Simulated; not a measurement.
Does CdSnF6 in R-3 form from CdF2 and SnF4?

Plane-wave DFT with scalar-relativistic PAW potentials, cutoff 420 eV, Γ-centred meshes chosen by cell and gap, Gaussian smearing with energies taken to zero width. Every cell was relaxed (cell and atoms) in a run of its own, within the symmetry of its start. Functional: PBE+D3(BJ).

The ternary relaxed to R-3, 8 atoms in the computed cell, a = 5.345 Å, c = 14.881 Å; sites (symmetry × multiplicity) Cd -3. × 3, Sn -3. × 3, F 1 × 18.

Total energies hold large constants for each element; a whole number of eV per atom of each element is taken off below, which cancels in a balanced reaction.

| compound | lowest structure computed | structures tried | V (Å³/atom) | gap on mesh (eV) | E (eV per formula unit, common shift removed) |
| --- | --- | --- | --- | --- | --- |
| CdSnF6 | R-3 | 1 | 15.34 | 3.91 | -18.0975 |
| CdF2 | Fm-3m | 2 | 13.45 | 2.99 | -6.6508 |
| SnF4 | I4/mmm | 1 | 13.93 | 3.22 | -10.8375 |

Q: Balance the reaction and work out its energy at 0 K.

A: The balance is CdF2 + SnF4 → CdSnF6. ΔE = -0.609 eV per formula unit, -76 meV/atom, and the volume changes by 11.6 %. The ternary lies below these binaries, so it can form from them; whether it is stable also hangs on other ternaries and on other oxidation states, which this balance leaves out. A lower form of a binary that wasn't tried would raise the value, and a lower form of the ternary would lower it.

Run times: 3 timed runs behind this (PBE+D3(BJ) cell relaxation; inputs of 3 to 8 atoms) needed 2.2 to 14 s of wall time each, on 2 to 4 threads of various AMD EPYC, Arm Neoverse and Intel Xeon processors. Launch command of the longest: `dft run input.yaml --threads 2 --pin off --max-ram 5120MiB --backend cpu --events-out ev --progress --plain --runs-dir out`. The hosts were shared, and the program was a development build.
